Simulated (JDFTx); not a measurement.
## YS under changes of volume

One of the cells (20.653 Å³/atom); the others are scaled copies at fixed shape and fractional positions:

```
Y S
1.0
     0.00000    2.74365    2.74365
     2.74365    0.00000    2.74365
     2.74365    2.74365    0.00000
Y S
1 1
Cartesian
  2.7437 2.7437 2.7437
  0.0000 0.0000 0.0000
```

* Program: JDFTx 1.7.0 (patched build)
* Functional: PBE
* Potentials or basis: PseudoDojo-SR-PBE-0.5-standard
* Cutoff: 980 eV
* Density cutoff: 7837 eV
* k mesh: 8 × 8 × 8
* Occupations: fermi-dirac, width 0.05 eV
* Spin: no spin polarisation

| volume (Å³/atom) | energy over the lowest point (meV/atom) | pressure (GPa) |
| --- | --- | --- |
| 19.414 | 48.87 | 9.7 |
| 19.827 | 27.36 | 7.0 |
| 20.240 | ? | ? |
| 20.653 | 3.55 | 2.4 |
| 21.066 | 0.00 | 0.4 |
| 21.479 | 1.29 | -1.4 |
| 21.892 | 6.93 | -3.0 |

**Question.** What does the run at 20.240 Å³/atom give?

**Answer.** Energy over the lowest point 12.47 meV/atom; pressure 4.6 GPa.

Worked out: A Birch-Murnaghan fit of order 3 (a polynomial in V^(-2/3)) to the other rows has its minimum at 21.16 Å³/atom with B0 = V·E''(V) = 94 GPa and B' = 4.3. It gives 12.47 meV/atom at 20.240 Å³/atom, against the run's 12.47, and -dE/dV = 4.6 GPa, against 4.6.

Energies are extrapolated to zero smearing.

Timing: 7 timed runs behind this (PBE equation of state; inputs of 2 atoms) took 60 s to 1.9 min of wall time each (median 66 s), on one thread of Arm Neoverse V1. Launch command: `jdftx -c 1 -i YS.in -o YS.out`. The hosts were shared with other jobs, which can slow a run.
